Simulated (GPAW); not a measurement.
# TiCo3 (Pm-3m) in GPAW: phonons with PBE

Aim: the phonons of TiCo3 with PBE.

Program: GPAW 26.7.0. These are calculated values, not measurements. Logs are shortened: lines on timing, memory, paths and dates and some standing lists are left out, and cuts for length are marked. The log counts tension as positive stress, the text compression.

## (1) The crystal as given

Symmetry: Pm-3m, No. 221, cubic system. Conventional cell: a = 3.571 Å, b = 3.571 Å, c = 3.571 Å, α = 90.00°, β = 90.00°, γ = 90.00°. Around Co (site symmetry 4/mmm) lie 8 Co at 2.53 Å and 4 Ti at 2.53 Å. Around Ti (site symmetry m-3m) lie 12 Co at 2.53 Å.

## (2) Phonons, PBE, collinear spin, ferromagnetic start

The input, run.py:

```python
import json
import numpy as np
from ase import Atoms
from ase.constraints import FixSymmetry
from ase.filters import FrechetCellFilter
from ase.io import read, write
from ase.optimize import BFGS
from phonopy import Phonopy
from phonopy.structure.atoms import PhonopyAtoms
from gpaw import GPAW, PW

atoms = read('POSCAR')
atoms.set_initial_magnetic_moments([2.0, 2.0, 2.0, 1.0])

calc = GPAW(mode=PW(600),
            xc='PBE',
            kpts={'size': (5, 5, 5), 'gamma': True},
            occupations={'name': 'fermi-dirac', 'width': 0.05},
            nbands=39,
            convergence={'density': 1e-06, 'eigenstates': 1e-09},
            maxiter=150,
            txt='gpaw.txt')
atoms.calc = calc
atoms.set_constraint(FixSymmetry(atoms))
BFGS(FrechetCellFilter(atoms), trajectory='relax.traj', logfile='-').run(fmax=0.005, steps=40)
atoms.set_constraint()
energy = atoms.get_potential_energy()
forces = atoms.get_forces()
stress = atoms.get_stress()
calc.write('gs.gpw')
write('result.traj', atoms)
print('Cell:', atoms.cell.cellpar().round(4))
print(atoms.get_scaled_positions().round(5))

def force_constants(scale):
    unit = PhonopyAtoms(symbols=atoms.get_chemical_symbols(), cell=atoms.cell[:] * scale**(1 / 3),
                        scaled_positions=atoms.get_scaled_positions(),
                        magnetic_moments=atoms.get_initial_magnetic_moments())
    ph = Phonopy(unit, supercell_matrix=np.diag([1, 1, 1]), primitive_matrix=np.eye(3), symprec=1e-4)
    ph.generate_displacements(distance=0.02)
    forces = []
    for i, sc in enumerate(ph.supercells_with_displacements):
        a = Atoms(sc.symbols, cell=sc.cell, scaled_positions=sc.scaled_positions, pbc=True,
                  magmoms=sc.magnetic_moments)
        c = GPAW(mode=PW(510),
                 xc='PBE',
                 kpts={'size': (5, 5, 5), 'gamma': True},
                 occupations={'name': 'fermi-dirac', 'width': 0.05},
                 nbands=39,
                 convergence={'density': 1e-06, 'eigenstates': 1e-09},
                 maxiter=150,
                 txt=f'disp-{scale:.3f}-{i:02d}.txt')
        a.calc = c
        f = a.get_forces()
        forces.append(f - f.mean(axis=0))
        print(f'displacement {i}: drift', f.mean(axis=0).round(5), flush=True)
    ph.forces = forces
    ph.produce_force_constants()
    ph.symmetrize_force_constants()
    return ph

qpoints = [[0.0, 0.0, 0.0]]
results = {}
for scale in [1.0]:
    ph = force_constants(scale)
    ph.run_qpoints(qpoints)
    nu = ph.qpoints.frequencies * 33.35641  # THz to cm^-1
    results[f'{scale:.3f}'] = nu.tolist()
    for qp, f in zip(qpoints, nu):
        print(scale, np.round(qp, 4), f.round(2))
json.dump(results, open('phonons.json', 'w'))
```

The input, POSCAR:

```
TiCo3
1.0
    3.5710000000      0.0000000000      0.0000000000
    0.0000000000      3.5710000000      0.0000000000
    0.0000000000      0.0000000000      3.5710000000
Co Ti
3 1
Direct
    0.5000000000      0.5000000000      0.0000000000
    0.5000000000      0.0000000000      0.5000000000
    0.0000000000      0.5000000000      0.5000000000
    0.0000000000      0.0000000000      0.0000000000
```

Potentials or basis: GPAW PAW data sets (gpaw-data 1.2.1), pw.

The run is started by

```bash
> OMP_NUM_THREADS=1 python run.py
```

gpaw.txt:

```text
__  _  _
 | _ |_)|_||  |
 |__||  | ||/\| - 26.7.0

Input parameters:
  mode=PW(ecut=600.0),
  convergence={'density': 1e-06, 'eigenstates': 1e-09},
  kpts=MonkhorstPack(size=(5, 5, 5), gamma=True),
  maxiter=150,
  nbands=39,
  occupations=Occupations(name='fermi-dirac', width=0.05),
  xc=XC(name='PBE')

Diagonalizing LCAO Hamiltonian
Converting LCAO to pw mode
   .--------.
  /|        |
 * |        |
 |Co        |
 | .-Co-----.
 |/   Co   /
 Ti-------*

Atoms  # Å, Bohr magnetons
|   | symbol |        x |        y |        z |    initial magnetic moments |
|---|--------|----------|----------|----------|-----------------------------|
| 0 |     Co | 1.785500 | 1.785500 | 0.000000 | ( 0.0000,  0.0000,  2.0000) |
| 1 |     Co | 1.785500 | 0.000000 | 1.785500 | ( 0.0000,  0.0000,  2.0000) |
| 2 |     Co | 0.000000 | 1.785500 | 1.785500 | ( 0.0000,  0.0000,  2.0000) |
| 3 |     Ti | 0.000000 | 0.000000 | 0.000000 | ( 0.0000,  0.0000,  1.0000) |

Unit cell  # Å
| periodic |        x |        y |        z |  lengths |    angles |
|----------|----------|----------|----------|----------|-----------|
|      yes | 3.571000 | 0.000000 | 0.000000 | 3.571000 | 90.000000 |
|      yes | 0.000000 | 3.571000 | 0.000000 | 3.571000 | 90.000000 |
|      yes | 0.000000 | 0.000000 | 3.571000 | 3.571000 | 90.000000 |

Number of symmetries: 48
Symmetry operations  # r_c * U_cc + t_c -> r_c
|    | kind |            matrix            |
|----|------|------------------------------|
|  0 |  E   |  1, 0, 0,  0, 1, 0,  0, 0, 1 |
|  1 |  σ   |  1, 0, 0,  0, 1, 0,  0, 0,-1 |
|  2 |  σ   |  1, 0, 0,  0, 0, 1,  0, 1, 0 |
|  3 |  C4  |  1, 0, 0,  0, 0, 1,  0,-1, 0 |
|  4 |  C4  |  1, 0, 0,  0, 0,-1,  0, 1, 0 |
|  5 |  σ   |  1, 0, 0,  0, 0,-1,  0,-1, 0 |
|  6 |  σ   |  1, 0, 0,  0,-1, 0,  0, 0, 1 |
|  7 |  C2  |  1, 0, 0,  0,-1, 0,  0, 0,-1 |
|  8 |  σ   |  0, 1, 0,  1, 0, 0,  0, 0, 1 |
[... 251 lines left out ...]
Forces  # eV/Ang
|        x |        y |        z |
|----------|----------|----------|
|  0.00000 |  0.00000 | -0.00000 |  # Co   0
|  0.00000 | -0.00000 |  0.00000 |  # Co   1
| -0.00000 |  0.00000 |  0.00000 |  # Co   2
| -0.00000 | -0.00000 |  0.00000 |  # Ti   3

Interpolating wave functions to new cell
   .--------.
  /|        |
 * |        |
 |Co        |
 | .-Co-----.
 |/    Co  /
 Ti-------*

Atoms  # Å, Bohr magnetons
|   | symbol |        x |        y |        z |    initial magnetic moments |
|---|--------|----------|----------|----------|-----------------------------|
[... 293 lines left out ...]
| 1 |     Co | 1.799973 | -0.000000 | 1.799973 | ( 0.0000,  0.0000,  0.9773) |
| 2 |     Co | 0.000000 |  1.799973 | 1.799973 | ( 0.0000,  0.0000,  0.9773) |
| 3 |     Ti | 0.000000 |  0.000000 | 0.000000 | ( 0.0000,  0.0000, -0.3412) |

Unit cell  # Å
| periodic |        x |         y |         z |  lengths |    angles |
|----------|----------|-----------|-----------|----------|-----------|
|      yes | 3.599946 | -0.000000 | -0.000000 | 3.599946 | 90.000000 |
|      yes | 0.000000 |  3.599946 |  0.000000 | 3.599946 | 90.000000 |
|      yes | 0.000000 |  0.000000 |  3.599946 | 3.599946 | 90.000000 |

Number of symmetries: 48
Symmetry operations  # r_c * U_cc + t_c -> r_c
|    | kind |            matrix            |
|----|------|------------------------------|
|  0 |  E   |  1, 0, 0,  0, 1, 0,  0, 0, 1 |
|  1 |  σ   |  1, 0, 0,  0, 1, 0,  0, 0,-1 |
|  2 |  σ   |  1, 0, 0,  0, 0, 1,  0, 1, 0 |
|  3 |  C4  |  1, 0, 0,  0, 0, 1,  0,-1, 0 |
|  4 |  C4  |  1, 0, 0,  0, 0,-1,  0, 1, 0 |
|  5 |  σ   |  1, 0, 0,  0, 0,-1,  0,-1, 0 |
|  6 |  σ   |  1, 0, 0,  0,-1, 0,  0, 0, 1 |
|  7 |  C2  |  1, 0, 0,  0,-1, 0,  0, 0,-1 |
|  8 |  σ   |  0, 1, 0,  1, 0, 0,  0, 0, 1 |
[... 172 lines left out ...]
|---------|-|-------------|-------|-------|---------|
|iter:   1| |  -32.601608 | -1.21 |       |  +2.2957|
|iter:   2| |  -32.554389 | -3.32 | -1.58 |  +2.2990|
|iter:   3| |  -32.531360 | -3.58 | -1.77 |  +2.3028|
|iter:   4| |  -32.521616 | -3.34 | -1.99 |  +2.3128|
|iter:   5| |  -32.522337c| -5.09 | -2.49 |  +2.3197|
|iter:   6| |  -32.523650c| -4.70 | -2.55 |  +2.3405|
|iter:   7| |  -32.524064c| -5.01 | -2.74 |  +2.3608|
|iter:   8| |  -32.524349c| -5.41 | -2.94 |  +2.3860|
|iter:   9| |  -32.524640c| -5.47 | -3.04 |  +2.4080|
|iter:  10| |  -32.524702c| -6.30 | -3.39 |  +2.4117|
|iter:  11| |  -32.524705c| -7.32 | -3.79 |  +2.4114|
|iter:  12| |  -32.524708c| -8.41 | -4.51 |  +2.4114|
|iter:  13| |  -32.524708c| -9.52c| -5.22 |  +2.4114|
|iter:  14| |  -32.524708c| -9.33c| -5.45 |  +2.4113|
|iter:  15| |  -32.524708c| -9.99c| -6.19c|  +2.4113|

Converged in 15 steps
Energy contributions relative to reference atoms: (reference = -136932.143999)

Energy contributions:
  Kinetic:          33.666782
  Coulomb:         -28.959019
  Zero:             -0.082778
  External:          0.000000
  Xc:              -37.129862
  Entropy:          -0.039665
  Spinorbit:         0.000000
  ----------------------------
  Free energy:     -32.544541
  Extrapolated:    -32.524708
[... 58 lines left out ...]
        Co
            Co
             Co
       Ti

Atoms  # Å, Bohr magnetons
|   | symbol |        x |        y |        z |    initial magnetic moments |
|---|--------|----------|----------|----------|-----------------------------|
| 0 |     Co | 1.800335 | 1.800335 | 0.000000 | ( 0.0000,  0.0000,  1.0367) |
| 1 |     Co | 1.800335 | 0.000000 | 1.800335 | ( 0.0000,  0.0000,  1.0367) |
| 2 |     Co | 0.000000 | 1.800335 | 1.800335 | ( 0.0000,  0.0000,  1.0367) |
| 3 |     Ti | 0.000000 | 0.000000 | 0.000000 | ( 0.0000,  0.0000, -0.3725) |

Unit cell  # Å
| periodic |        x |         y |         z |  lengths |    angles |
|----------|----------|-----------|-----------|----------|-----------|
|      yes | 3.600670 | -0.000000 | -0.000000 | 3.600670 | 90.000000 |
|      yes | 0.000000 |  3.600670 |  0.000000 | 3.600670 | 90.000000 |
|      yes | 0.000000 |  0.000000 |  3.600670 | 3.600670 | 90.000000 |

Number of symmetries: 48
Symmetry operations  # r_c * U_cc + t_c -> r_c
|    | kind |            matrix            |
|----|------|------------------------------|
|  0 |  E   |  1, 0, 0,  0, 1, 0,  0, 0, 1 |
|  1 |  σ   |  1, 0, 0,  0, 1, 0,  0, 0,-1 |
|  2 |  σ   |  1, 0, 0,  0, 0, 1,  0, 1, 0 |
|  3 |  C4  |  1, 0, 0,  0, 0, 1,  0,-1, 0 |
|  4 |  C4  |  1, 0, 0,  0, 0,-1,  0, 1, 0 |
|  5 |  σ   |  1, 0, 0,  0, 0,-1,  0,-1, 0 |
|  6 |  σ   |  1, 0, 0,  0,-1, 0,  0, 0, 1 |
|  7 |  C2  |  1, 0, 0,  0,-1, 0,  0, 0,-1 |
|  8 |  σ   |  0, 1, 0,  1, 0, 0,  0, 0, 1 |
[... 238 lines left out ...]
No gap
No difference between direct/indirect transitions

Stress tensor  # eV/Ang^3
|         x |         y |        z |
|-----------|-----------|----------|
|  0.000020 | -0.000000 | 0.000000 |
| -0.000000 |  0.000020 | 0.000000 |
|  0.000000 |  0.000000 | 0.000020 |

Forces  # eV/Ang
|        x |        y |        z |
|----------|----------|----------|
| -0.00000 | -0.00000 |  0.00000 |  # Co   0
|  0.00000 |  0.00000 |  0.00000 |  # Co   1
|  0.00000 |  0.00000 |  0.00000 |  # Co   2
| -0.00000 | -0.00000 | -0.00000 |  # Ti   3

# Writing to gs.gpw (mode='')
```

Wall time 9.1 min (1 thread of Arm Neoverse N1, shared host); peak memory 0.36 GiB.

Results:

* Free energy: -32.5446 eV
* Relaxed volume: 11.67 Å³/atom
* Relaxed cell: a = 3.601 Å, b = 3.601 Å, c = 3.601 Å, α = 90.00°, β = 90.00°, γ = 90.00°
* Space group after relaxing (to 0.05 Å): Pm-3m (No. 221)
* Pressure after relaxing: 0.0 GPa
* Band gap on the k mesh: none (metal or under the smearing width)
* Net moment: 2.41 μB per cell
* Site moments: Co +1.04; Ti -0.37 μB
* Highest phonon frequency at Γ: 288 cm⁻¹

Final structure:
```
Co Ti
1.0
     3.60067    0.00000    0.00000
     0.00000    3.60067    0.00000
     0.00000    0.00000    3.60067
Co Ti
3 1
Direct
  0.50000 0.50000 0.00000
  0.50000 0.00000 0.50000
  0.00000 0.50000 0.50000
  0.00000 0.00000 0.00000
```

Levels at points of the mesh, in eV from the Fermi level:
Spin up:
```csv
k point,band 16,band 17,band 18,band 19,band 20,band 21,band 22,band 23,band 24,band 25
"(0.00, 0.00, 0.00)",-0.85,-0.36,-0.02,-0.02,-0.02,2.17,2.17,3.05,3.05,3.05
```
Spin down:
| k point | band 16 | band 17 | band 18 | band 19 | band 20 | band 21 |
| --- | --- | --- | --- | --- | --- | --- |
| (0.00, 0.00, 0.00) | 0.39 | 1.00 | 1.14 | 1.14 | 1.14 | 2.56 |

Phonon frequencies in cm⁻¹ (negative: imaginary):
| q point | frequencies |
| --- | --- |
| (0.000, 0.000, 0.000) | 0 0 0 179 179 179 198 198 198 288 288 288 |

Caveat: the cutoff is short for stress and forces, so pressures can be off by a GPa or more.
